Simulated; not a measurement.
ZrN, space group P6_3/mmc, a calculation of the elastic constants

Program: the Python package of the program (0.2.0).

The script reads `zrn.cif`:
```cif
data_ZrN
_cell_length_a 3.187246
_cell_length_b 3.187246
_cell_length_c 5.490171
_cell_angle_alpha 90.00000
_cell_angle_beta 90.00000
_cell_angle_gamma 120.00000
_symmetry_space_group_name_H-M 'P 1'
_symmetry_Int_Tables_number 1
loop_
_symmetry_equiv_pos_as_xyz
'x, y, z'
loop_
_atom_site_label
_atom_site_type_symbol
_atom_site_fract_x
_atom_site_fract_y
_atom_site_fract_z
Zr1 Zr    0.333333    0.666667    0.250000
Zr2 Zr    0.666667    0.333333    0.750000
N3 N    0.000000    0.000000    0.000000
N4 N    0.000000    0.000000    0.500000
```

Run as a notebook:

**Cell 1**
```python
import dft as az
from ase.io import read
import numpy as np
```

**Cell 2**
```python
atoms = read('zrn.cif')
crystal = az.Crystal.from_ase(atoms)
```

**Cell 3**
```python
len(crystal.resolved().sites)
```
Output:
```text
4
```

**Cell 4**
```python
calculation = crystal.calculation()
calculation = calculation.functional('pbesol', dispersion='d3bj').basis(34 * az.Ry)
calculation = calculation.occupations('cold').kpoints(16, 16, 8)
res = calculation.elastic('relaxed-ion').run()
elastic = res.elastic
```
Output:
```text
DeckWarning: the atoms were moved onto the symmetric positions of the space group found under crystal.symmetry.tolerance 1.0e-5 (fractional; no operation is sought that the atoms, as they stand in a round, miss by more than twice it, and no atom is moved by as much as it), and the run uses the moved positions. Before a round's move an operation carried an atom to 3.19e-6 Å from where it should [...]
```

**Cell 5**
```python
print('C_ij (GPa), Voigt order xx yy zz yz xz xy')
for row in elastic.c_gpa:
    print(' '.join(f'{value:8.1f}' for value in row))
print('smallest eigenvalue of C:', round(elastic.stability.min_eigenvalue_gpa, 1), 'GPa; tensor positive definite:', elastic.stability.min_eigenvalue_gpa > 0)
if elastic.stability.min_eigenvalue_gpa > 0:
    m = elastic.moduli
    print(f'K = {m.k_hill_gpa:.1f}, G = {m.g_hill_gpa:.1f}, E = {m.youngs_gpa:.1f} GPa, Poisson ratio {m.poisson:.3f}, K/G = {m.k_hill_gpa / m.g_hill_gpa:.2f}')
```
Output:
```text
C_ij (GPa), Voigt order xx yy zz yz xz xy
   457.6    120.1     98.8     -0.0     -0.0      0.0
   120.1    457.6     98.8     -0.0     -0.0     -0.0
    97.6     97.6    496.8     -0.0     -0.0     -0.0
     0.0     -0.0      0.0    107.6     -0.0     -0.0
     0.0     -0.0      0.0     -0.0    107.6      0.0
     0.0      0.0      0.0     -0.0     -0.0    168.7
smallest eigenvalue of C: 107.6 GPa; tensor positive definite: True
K = 227.2, G = 145.3, E = 359.2 GPa, Poisson ratio 0.236, K/G = 1.56
```

Reading the output:
- The run is spin-unpolarised.
- The cell isn't relaxed first, so the values belong to this volume.
- Dispersion corrections can be off by several per cent in the lattices of metals, and by several GPa in the pressure at a fixed cell.
- A positive definite tensor excludes instabilities under uniform strain alone; phonons elsewhere in the zone can still be imaginary.
- The cell stands under an uneven stress, so these stress-strain coefficients aren't symmetric, and eigenvalues smaller than that stress decide nothing.
- This cell is a computed structure, which may not be the phase found in nature.
- Warnings are shown shortened and without file and line.
- Shear constants of a metal converge slowly with the k-point mesh and can be wrong in sign on a coarse one; the constants belong to the cell that was strained.
- Hardware and time: 11 min on 1 thread of Intel(R) Xeon(R) Processor @ 2.30GHz, with other jobs on the host, peak memory 1.1 GiB.
